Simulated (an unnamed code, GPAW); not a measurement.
MnRh: programs and potentials compared

```
Rh Mn
1.0
     3.04400    0.00000    0.00000
     0.00000    3.04400    0.00000
     0.00000    0.00000    3.04400
Rh Mn
1 1
Cartesian
  1.5220 1.5220 1.5220
  0.0000 0.0000 0.0000
```

Alike in all runs: task band structure; functional PBEsol; k mesh 9 × 9 × 9; occupations fermi-dirac, width 0.05 eV; collinear spin, ferromagnetic start; no spin-orbit coupling. Pressure is positive in compression and, in plane waves, holds the error of the finite cutoff, which the unnamed code's Pulay term estimates and takes out.

```tsv
program and potentials	plane-wave cutoff (eV)	notes	band gap (eV)	pressure (GPa)	net moment per atom (μB)
GPAW, PAW data sets generated for this functional	600	15 valence electrons an atom on average	no gap	-8.65	2.03
unnamed code, PAW datasets made for the crystal	280	16 valence electrons an atom on average	no gap	-10.20	2.04
unnamed code, all-electron LAPW, scalar-relativistic	-	-	no gap	-10.20	2.04
```

None finds a gap. The pressure spans -10.20 (unnamed code, PAW datasets made for the crystal) to -8.65 GPa (GPAW, PAW data sets generated for this functional), with all-electron results at -10.20. The net moment per atom spans 2.03 (GPAW, PAW data sets generated for this functional) to 2.04 μB (unnamed code, all-electron LAPW, scalar-relativistic), with all-electron results at 2.04. The cell lies far from this level's equilibrium. The state is the one that the start led to, which needn't be the lowest.

The functional is the same throughout but for its coding, so the spread measures potentials, basis and numerics; runs on potential files found faulty are left out.

The two unnamed-code runs agree to every printed digit, so the PAW construction adds no visible error to pressure or moment here. GPAW departs noticeably only in pressure, perhaps because its data sets keep fewer electrons in the valence. All three pressures are negative, so this ferromagnetic state would contract from the given cell.

The metallic, strongly magnetic result follows from partly filled d bands. Mn 3d orbitals are compact and have a large intra-atomic exchange, so they probably carry most of the moment, while the broader Rh 4d states are polarised mainly through hybridisation with them. The moment is nearly the same in all runs, as expected when it is set by exchange splitting in the valence d bands rather than by details of the core.

Ordered MnRh is, however, known as an antiferromagnet. The ferromagnetism found here reflects the imposed start and a cell with a single Mn atom, which cannot hold antiparallel Mn moments; agreement between the programs therefore says nothing about the preferred magnetic order.

Wall time of the runs with 2 atoms in the input: PBEsol band structure in the unnamed code (2 runs), 6.3 to 13 s each on 2 threads. They ran on various AMD EPYC, Arm Neoverse and Intel Xeon processors. The times give a sense of scale. The hosts were shared, so the times are rough. The unnamed code was a development build.
